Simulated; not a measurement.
# Two self-consistent states of NiF2, part 2 of 2

An SCF can end in more than one state. Here NiF2, a crystal from a database, its volume scaled a little, is run from each state found earlier: which lies lowest, and what else changes?

DFT, r2SCAN, plane waves, PAW.

### Step 4. State B: the run

Contents of input.yaml:

```yaml
crystal:
  lattice:
    - [4.63054984, 0.0, 3.07030566]
    - [0.0, 4.63054984, 0.0]
    - [4.63054984, 0.0, -3.07030566]
  atoms:
    - { symbol: Ni, position: [0.0, 0.0, 0.0] }
    - { symbol: Ni, position: [0.5, 0.0, 0.5] }
    - { symbol: Ni, position: [0.0, 0.5, 0.5] }
    - { symbol: Ni, position: [0.5, 0.5, 0.0] }
    - { symbol: F, position: [0.151, 0.302, 0.151] }
    - { symbol: F, position: [0.651, 0.302, 0.651] }
    - { symbol: F, position: [0.349, 0.802, 0.849] }
    - { symbol: F, position: [0.849, 0.802, 0.349] }
    - { symbol: F, position: [0.349, 0.698, 0.349] }
    - { symbol: F, position: [0.849, 0.698, 0.849] }
    - { symbol: F, position: [0.151, 0.198, 0.651] }
    - { symbol: F, position: [0.651, 0.198, 0.151] }
  symmetry: { detect: false, time_reversal: true }
kpoints:
  mp_grid: { grid: [4, 4, 4], shift: [0, 0, 0] }
  band_path:
    path:
      - [0.0, 0.0, 0.0]
      - [0.0, 0.5, 0.0]
      - [0.5, 0.5, 0.5]
      - [0.0, 0.0, 0.0]
      - [0.5, 0.0, -0.5]
      - [0.5, 0.5, -0.5]
      - [1.0, 0.5, 0.0]
      - [0.5, 0.0, -0.5]
      - [0.0, 0.5, 0.0]
      - [0.5, 0.5, -0.5]
      - [0.5, 0.5, 0.5]
    npoints: 6
magnetization:
  spin_polarized: true
scf:
  occupations: { method: cold, width: 0.0406 }
  lower_state_search: "off"
  max_iter: 200
hamiltonian:
  pseudopotentials: { kind: paw }
  xc: r2scan
basis:
  ecutwfc: 500
  fft_grid_basis: typed
output:
  forces: true
  stress: true
  eigenvalues: true
  bader: true
  populations: true
  elf: true
  write_potential: true
  volumetric_format: npy
  dos:
    e_range: [-12, 8]
    de: 0.05
    projected: { site_lists: { F: [F], Ni: [Ni] } }
checkpoint:
  read: saved_state
```

Standard output:

```text
Warning: RAYON_NUM_THREADS=2 ignored (pool sized by the plan → 2); use --threads N
band count auto-derived: 80 (N_el = 128.0; filled up to band 64; 77 by the electrons, moments and atoms)
Engine: dft, aarch64-unknown-linux-gnu
Pseudopotentials: kind: paw
Pseudopotential: Ni, paw, valence charge 18, recommended cutoff 500 eV (meta_gga), Ni.paw
Pseudopotential: F, paw, valence charge 7, recommended cutoff 500 eV (meta_gga), F.paw
Functional definition: r2SCAN
  parameter k0 = 0.174
  parameter k1 = 0.065
  parameter a1 = 4.9479
  exchange = r2scan_x(k0 = k0, k1 = k1, a1 = a1)
  correlation = r2scan_c
Crystal: 12 atoms, lattice volume = 131.667 Å³
Basis set: ecut = 500 eV, 3343 PW (Γ), exchange–correlation on 180×144×180 points (64 copies of the dense FFT grid, shifted against one another)
Bands: 80, of which v1, the nominal top of the filled ones, is band 64 counted from 1 (63 counted from 0)
Symmetry: 1 space group operations
k-points: 36 of 64 (time reversal used)
Non-local potential: Ni, projectors of the file, l = 0: 3, l = 1: 2, l = 2: 3, l = 3: 1
Non-local potential: F, projectors of the file, l = 0: 2, l = 1: 2, l = 2: 1
PAW form: soft (Blöchl's): semilocal exchange-correlation on the pseudo side does not see the compensation charge
PAW frozen core: Ni, regenerated for the run's functional (the file was generated under x = pbe(κ = 0.804, μ = 0.2195149727645171), c = pbe(β = 0.06672455060314922))
PAW frozen core: F, regenerated for the run's functional (the file was generated under x = pbe(κ = 0.804, μ = 0.2195149727645171), c = pbe(β = 0.06672455060314922))
PAW one-centre angular grid: Ni, 590 points (default); XC on 160 Gauss nodes
PAW one-centre angular grid: F, 302 points (default); XC on 160 Gauss nodes
Initial density: read from a saved state, or passed on in memory by an earlier SCF of this step, an earlier step, the calling program or the single point that the run made first
Initial wavefunctions: pseudopotential atomic-orbital guess
Functional: x = r2scan, c = r2scan; τ floored in thin density (d = 2e-4 eV/Å³)
iter 1 solved again at ethr=1.16e-4 eV; its pass at ethr=3.10e-3 eV (dr2=1.49e-1 eV) is discarded
SCF iter   1: F=—  HF=-29857.315523 eV  |F-HF|=—  |Δ(HF+E_count)|=         —  Δρ=3.32e-2 (↑3.26e-2 ↓3.32e-2)  dr2=1.50e-1  dr2_τ=6.01e-2  dr2_m=7.11e-1  M=0.000 μB ∫|m|=7.638 μB  β_m=0.30  ethr=1.16e-4  ⟨swp⟩=2.3  Hψ=30457  notcnv=0
preconditioner: auto → Resta (q_TF=auto, 2.715 Å⁻¹)  ε∞=4.9  [insulator: Δε(μ)=3.031 eV  Ē_g=16.050 eV  σ=0.041 eV  W_gap=1.00  n_scr=46 (ndim 8)  ℏωp=31.7 eV  f_vac=0.152  D(μ)=0.00/eV (n_scr^D=0)  ε∞_Penn≈4.9]
spin=Collinear: Resta preconditioning applied to the charge; magnetization (m = ρ↑ − ρ↓) channel mixes plain (no charge-response kernel on spin).
SCF iter   2: F=—  HF=-29860.600650 eV  |F-HF|=—  |Δ(HF+E_count)|=    3.29e0  S|Δr|=    0.00e0  Δρ=2.36e-2 (↑2.32e-2 ↓2.36e-2)  dr2=7.55e-2  dr2_τ=9.12e0  dr2_m=3.57e-1  M=0.000 μB ∫|m|=7.643 μB  β_m=0.65  ethr=1.16e-4  ⟨swp⟩=3.7  Hψ=13302  notcnv=0  defer=24
SCF iter   3: F=—  HF=-29863.074994 eV  |F-HF|=—  |Δ(HF+E_count)|=    2.47e0  S|Δr|=    0.00e0  Δρ=3.10e-3 (↑3.10e-3 ↓2.66e-3)  dr2=1.85e-2  dr2_τ=7.46e-4  dr2_m=9.18e-4  M=0.000 μB ∫|m|=7.656 μB  β_m=0.51  ethr=5.90e-5  ⟨swp⟩=3.6  Hψ=12387  notcnv=0  defer=106
SCF iter   4: F=—  HF=-29863.070944 eV  |F-HF|=—  |Δ(HF+E_count)|=   4.05e-3  S|Δr|=    0.00e0  Δρ=1.21e-3 (↑1.21e-3 ↓1.04e-3)  dr2=1.99e-3  dr2_τ=1.34e-4  dr2_m=6.38e-4  M=0.000 μB ∫|m|=7.661 μB  β_m=0.75  ethr=1.45e-5  ⟨swp⟩=2.2  Hψ=11020  notcnv=0  defer=188
SCF iter   5: F=—  HF=-29863.072372 eV  |F-HF|=—  |Δ(HF+E_count)|=   1.43e-3  S|Δr|=    0.00e0  Δρ=5.24e-4 (↑5.24e-4 ↓4.42e-4)  dr2=3.16e-4  dr2_τ=1.49e-5  dr2_m=9.90e-5  M=0.000 μB ∫|m|=7.660 μB  β_m=0.86  ethr=1.56e-6  ⟨swp⟩=2.0  Hψ=10891  notcnv=0  defer=228
SCF iter   6: F=—  HF=-29863.072640 eV  |F-HF|=—  |Δ(HF+E_count)|=   2.68e-4  S|Δr|=    0.00e0  Δρ=3.04e-4 (↑3.04e-4 ↓2.78e-4)  dr2=1.95e-4  dr2_τ=5.37e-6  dr2_m=3.34e-5  M=0.000 μB ∫|m|=7.660 μB  β_m=0.80  ethr=2.47e-7  ⟨swp⟩=2.0  Hψ=8397  notcnv=0  defer=228
SCF iter   7: F=—  HF=-29863.072668 eV  |F-HF|=—  |Δ(HF+E_count)|=   2.81e-5  S|Δr|=    0.00e0  Δρ=9.11e-5 (↑9.11e-5 ↓7.78e-5)  dr2=1.53e-5  dr2_τ=4.30e-7  dr2_m=3.48e-6  M=0.000 μB ∫|m|=7.659 μB  β_m=0.90  ethr=1.52e-7  ⟨swp⟩=2.0  Hψ=8367  notcnv=0  defer=228
SCF iter   8: F=—  HF=-29863.072595 eV  |F-HF|=—  |Δ(HF+E_count)|=   7.30e-5  S|Δr|=    0.00e0  Δρ=5.26e-5 (↑5.26e-5 ↓5.16e-5)  dr2=6.63e-6  dr2_τ=6.38e-8  dr2_m=4.82e-7  M=0.000 μB ∫|m|=7.659 μB  β_m=0.71  ethr=1.19e-8  ⟨swp⟩=2.0  Hψ=9464  notcnv=0  defer=228
SCF iter   9: F=—  HF=-29863.072594 eV  |F-HF|=—  |Δ(HF+E_count)|=   7.89e-7  S|Δr|=    0.00e0  Δρ=9.97e-6 (↑9.97e-6 ↓8.71e-6)  dr2=1.98e-7  dr2_τ=4.13e-9  dr2_m=3.61e-8  M=0.000 μB ∫|m|=7.659 μB  β_m=0.86  ethr=5.18e-9  ⟨swp⟩=2.0  Hψ=9499  notcnv=0  defer=228
SCF iter  10: F=-29863.072594 eV  HF=-29863.072594 eV  |F-HF|=4.26e-10  |Δ(HF+E_count)|=   2.07e-7  S|Δr|=    0.00e0  Δρ=5.31e-6 (↑5.31e-6 ↓5.22e-6)  dr2=4.87e-8  dr2_τ=1.09e-9  dr2_m=8.50e-9  M=0.000 μB ∫|m|=7.659 μB  ethr=7.81e-11  ⟨swp⟩=12.4  Hψ=40747  notcnv=0
SCF 1 converged in 10 iterations: F = -29863.072594 eV  dr2 = 4.87e-8
NSCF: frozen V_eff on 61 k-points
this state was not tested for a lower state beside it, because cold or Methfessel-Paxton smearing, or corrected tetrahedra, fill the levels in a way that the test cannot read (fill_not_monotonic; see scf.lower_state_search)
SCF converged after 10 iterations
Magnetization: 0.0000 μB (64.0000 up, 64.0000 down)
Absolute magnetization: 7.6597 μB (∫|ρ↑−ρ↓|, with the PAW one-centre terms)
Spin contamination: 3.9173 ħ² per cell (⟨S²⟩ above its minimum at these occupations)
Per-site moments (μB) at R_I (Å): [(-1.7004589885119716, 0.8157901489079572), (-1.7004581630277218, 0.8157901489079573), (1.7004622738095772, 0.8157901489079573), (1.7004628819042946, 0.8157901489079573), (0.03525992074603124, 0.8157901489079572), (0.03526074439432036, 0.8157901489079574), (-0.03526352960766088, 0.8157901489079573), (-0.03526334103568287, 0.8157901489079573), (0.03526076530770915, 0.8157901489079573), (0.035259901065484885, 0.8157901489079575), (-0.035263339044247145, 0.8157901489079573), (-0.03526353817082724, 0.8157901489079573)]
Free energy (F): -29863.072594 eV
Harris-Foulkes:  -29863.072594 eV  (|F-HF|=4.26e-10)
Internal energy: -29863.072594 eV  (E = F + TS)
E sigma→0 (E₀):  -29863.072594 eV
Fermi energy:    8.008308 eV
Step filling:    the computed levels leave a gap of 3.0465 eV = 75.0 smearing widths at the electron count; against every level under it full and every level over it empty, smearing changes F+E_penalty+E_count by +0.00e0 meV and its σ→0 estimate by +0.00e0 meV
--- Per-component energies (eV) ---
  E_band       = -2235.035982
  E_kinetic    = 2756.281460
  E_local      = -22518.057310  (includes V_loc(G=0)·N_el)
  E_nonlocal   = 3185.352869
  E_hartree    = 9217.466391
  E_xc         = -934.498853
  E_vxc        = -1370.398566  (∫ρ·V_xc dr)
  E_paw        = -8220.568857  (= ΣΔE_a)
  E_vpaw       = -2820.768484  (= ΣTr[D̂ρ^β])
  E_aug_tail   = 0.010147  (compensation charges beyond the density's cutoff)
  E_vtau       = 97.605609  (kinetic-family band-sum trace: ∫τ·v_τ [+ j·A + Jᵃ·Aᵃ] dr)
  E_ewald      = -13347.607034
  E_core_change = -1.451407  (= ΣΔE_core)
  E_smearing   = -0.000000  (= −TS)
  E_closure    = -0.000000  (closes the sum)
  Σ components = -29863.072594   (vs F -29863.072594, Δ=0.00e0)
--- Forces (eV/Å), atoms counted from 1 ---
  atom   1  Ni    -0.00000029     0.00000003    -0.00000023
  atom   2  Ni     0.00000013    -0.00000048     0.00000019
  atom   3  Ni     0.00000002     0.00000027    -0.00000005
  atom   4  Ni     0.00000021     0.00000022     0.00000009
  atom   5  F      0.06076312     0.06063294     0.00009098
  atom   6  F      0.06074524     0.06062058     0.00002480
  atom   7  F     -0.06085188     0.06059895    -0.00002549
  atom   8  F     -0.06067388     0.06062576    -0.00001668
  atom   9  F     -0.06074519    -0.06062048    -0.00002475
  atom  10  F     -0.06076316    -0.06063294    -0.00009104
  atom  11  F      0.06067385    -0.06062586     0.00001659
  atom  12  F      0.06085184    -0.06059899     0.00002556
  max |Σ_I F_I| component: 2.89e-8 eV/Å
--- Stress (GPa, compression-positive) ---
        0.822297       0.000122       0.000082
       -0.000264       0.821640       0.000496
        0.000122      -0.000190      -0.224681
  P = ⅓ Tr σ = 0.4731 GPa (4.731 kbar)
--- Band table (eV; the first three rows and the last of 72) ---
  k-point 0 ↑: bands = ["-101.3215", "-101.3210", "-98.0376", "-98.0371", "-60.3034", "-60.2939", "-60.1874", "-60.1868", "-60.1733", "-60.1720", "-57.1272", "-57.1154", "-57.0930", "-57.0915", "-57.0738", "-57.0730", "-18.2315", "-17.6210", "-17.5383", "-17.5178", "-17.4770", "-17.4272", "-17.4090", "-17.3931", "-0.9879", "-0.0023", "0.0645", "0.2046", "0.6151", "0.6607", "0.7131", "0.7757", "0.8125", "1.0717", "1.5110", "1.5203", "1.5244", "1.6232", "1.6922", "1.7622", "2.3654", "2.4867", "2.8982", "3.0233", "3.0359", "3.3085", "3.3328", "3.6797", "4.5916", "4.8580", "4.9395", "5.0336", "5.0420", "5.0930", "5.1832", "5.1851", "5.2620", "5.6055", "6.0362", "6.1641", "6.1829", "6.3424", "6.3834", "6.4562", "9.7347", "10.0080", "10.0530", "10.1439", "10.7925", "16.5509", "16.6488", "16.8925", "17.1996", "17.2158", "17.3280", "17.8603", "19.8348", "20.7369", "21.1612", "21.2858"]
  k-point 1 ↑: bands = ["-101.3214", "-101.3211", "-98.0376", "-98.0372", "-60.3020", "-60.2953", "-60.1873", "-60.1869", "-60.1732", "-60.1722", "-57.1255", "-57.1172", "-57.0928", "-57.0917", "-57.0737", "-57.0732", "-18.1535", "-17.7267", "-17.5822", "-17.5072", "-17.4603", "-17.4227", "-17.3990", "-17.3718", "-0.7938", "0.0818", "0.2432", "0.3109", "0.4348", "0.5733", "0.6389", "0.8703", "0.9412", "1.2202", "1.3662", "1.4202", "1.4232", "1.6723", "1.7120", "1.8751", "2.3253", "2.4052", "2.5551", "2.8758", "3.0844", "3.1186", "3.1359", "3.5762", "4.8038", "4.9179", "5.0458", "5.0914", "5.1092", "5.1414", "5.1910", "5.2358", "5.3018", "5.5255", "6.0548", "6.1634", "6.1888", "6.2985", "6.3038", "6.4004", "9.7143", "9.9180", "10.0049", "10.0819", "11.4937", "15.1554", "16.5898", "16.7039", "17.1627", "18.0617", "18.1823", "18.9471", "20.1079", "20.4320", "20.4770", "20.6411"]
  k-point 2 ↑: bands = ["-101.3212", "-101.3212", "-98.0374", "-98.0373", "-60.2987", "-60.2986", "-60.1871", "-60.1871", "-60.1727", "-60.1727", "-57.1214", "-57.1213", "-57.0923", "-57.0923", "-57.0734", "-57.0734", "-17.9544", "-17.9544", "-17.5601", "-17.5600", "-17.4255", "-17.4255", "-17.3759", "-17.3758", "-0.3194", "-0.3193", "0.3511", "0.3512", "0.6059", "0.6060", "0.8872", "0.8873", "1.0849", "1.0849", "1.3170", "1.3170", "1.5403", "1.5403", "1.8639", "1.8640", "1.9193", "1.9193", "2.7829", "2.7829", "2.8982", "2.8982", "3.3358", "3.3359", "5.0454", "5.0455", "5.0875", "5.0875", "5.1957", "5.1957", "5.2601", "5.2602", "5.3369", "5.3370", "6.0984", "6.0984", "6.2565", "6.2565", "6.2742", "6.2742", "9.7400", "9.7400", "10.0096", "10.0097", "13.1645", "13.1645", "16.5952", "16.5952", "18.5222", "18.5222", "18.5702", "18.5702", "20.2942", "20.2942", "20.4319", "20.4319"]
  k-point 35 ↓: bands = ["-101.3216", "-101.3211", "-98.0375", "-98.0369", "-60.3035", "-60.2940", "-60.1875", "-60.1869", "-60.1735", "-60.1722", "-57.1271", "-57.1153", "-57.0929", "-57.0913", "-57.0737", "-57.0729", "-17.8308", "-17.7497", "-17.6209", "-17.5384", "-17.5242", "-17.5177", "-17.4410", "-17.4273", "-0.5707", "-0.2212", "-0.0023", "0.0645", "0.6151", "0.6607", "0.6785", "0.8124", "1.0716", "1.5110", "1.5674", "1.5710", "1.6232", "1.7117", "2.2094", "2.3653", "2.4091", "2.4376", "2.4867", "2.5762", "2.6513", "2.6689", "3.0234", "3.0358", "4.4628", "4.8580", "4.9395", "5.0335", "5.0518", "5.0913", "5.1831", "5.2534", "5.5374", "5.6053", "6.0363", "6.1076", "6.1831", "6.3424", "6.3857", "6.3945", "9.5030", "9.7348", "10.0539", "10.1440", "14.8400", "15.1050", "15.7371", "15.7811", "16.8925", "17.1996", "17.2159", "17.3280", "21.1612", "21.2859", "21.5460", "21.6567"]
--- Löwdin populations: 12 sites ---
  site symbol       q [e]    m [muB]
     0     Ni     16.6236    -1.7156
     1     Ni     16.6236    -1.7156
     2     Ni     16.6236     1.7157
     3     Ni     16.6236     1.7157
     4      F      7.6435     0.0421
     5      F      7.6435     0.0421
     6      F      7.6435    -0.0421
     7      F      7.6435    -0.0421
     8      F      7.6435     0.0421
     9      F      7.6435     0.0421
    10      F      7.6435    -0.0421
    11      F      7.6435    -0.0421
  spilling = 0.002796 (of n_electrons = 128.000000)
--- Bader charges: 12 sites ---
  site symbol  charge [e]  shift [e]    m [muB]
     0     Ni      1.4811     0.0067    -1.7468
     1     Ni      1.4811     0.0067    -1.7468
     2     Ni      1.4811     0.0067     1.7468
     3     Ni      1.4811     0.0067     1.7468
     4      F     -0.7405     0.0033     0.0367
     5      F     -0.7406     0.0033     0.0367
     6      F     -0.7405     0.0033    -0.0367
     7      F     -0.7405     0.0033    -0.0367
     8      F     -0.7405     0.0033     0.0367
     9      F     -0.7405     0.0033     0.0367
    10      F     -0.7405     0.0033    -0.0367
    11      F     -0.7406     0.0033    -0.0367
  estimated error of the sums over rays = 2.2e-4 e
```

Wall time 3.6 min (2 threads of an Arm CPU, shared host); peak memory 1.4 GiB.

### Step 5. What state B looks like

States per cell by energy window, from dos.tsv and pdos.tsv (tetrahedra; eV from the Fermi level):

```
from    to  total    up  down    F p   Ni d
-9.0  -8.0   4.22  2.11  2.11   3.39   0.43
-8.0  -7.0  12.15  6.08  6.08   9.36   2.38
-7.0  -6.0  15.17  7.58  7.58  13.15   1.69
-6.0  -5.0  11.47  5.75  5.75  10.29   1.10
-5.0  -4.0   4.98  2.49  2.49   4.80   0.16
-4.0  -3.0   3.19  1.59  1.59   0.40   2.72
-3.0  -2.0  16.90  8.44  8.44   2.90  13.83
-2.0  -1.0  11.93  5.96  5.96   1.39  10.48
-1.0   0.0   0.00  0.00  0.00   0.00   0.00
 0.0   1.0   0.00  0.00  0.00   0.00   0.00
 1.0   2.0   5.75  2.88  2.88   0.60   4.99
 2.0   3.0   2.24  1.12  1.12   0.31   1.90
 3.0   4.0   0.21  0.11  0.11   0.01   0.00
 4.0   5.0   0.63  0.32  0.32   0.06   0.01
```

On the mesh the valence top lies at -1.55 eV and the conduction bottom at 1.49 eV on this scale.

By element, from the tables in the log (a charge is positive for electrons lost): Löwdin charges also hold the electrons that the projection spills.

```
element  atoms  Bader charge (e)  Bader volume (Å³)  Löwdin charge (e)  Bader moment, size (μB)
     Ni      4             +1.48                8.7              +1.38                     1.75
      F      8             -0.74               12.1              -0.64                     0.04
```

Löwdin charges rest on a small set of atomic orbitals that misses 0.3 % of the electrons, so they need not add up to the cell's charge and can differ from Bader's even in sign.

The main site moments: Ni1 down, Ni2 down, Ni3 up, Ni4 up.

### Step 6. Results

What follows sums up all 2 parts.

```
state  free energy (meV/atom)  largest site moment (μB)  size of the net moment (μB/cell)  gap (eV)  pressure (GPa)  largest force (eV/Å)  SCF cycles
    A                     4.8                      1.71                              0.00      2.91             0.7                  0.13          12
    B                     0.0                      1.70                              0.00      3.05             0.5                  0.09          10
```

**Reading.** State B lies lowest, 4.8 meV per atom under state A. Gaps that take in a band path and gaps read on the mesh alone aren't sampled alike. Every run converged, so convergence alone does not show that a state is the lowest.

Keep in mind: gaps of Fe, Co and Ni magnets can come out low on these datasets.
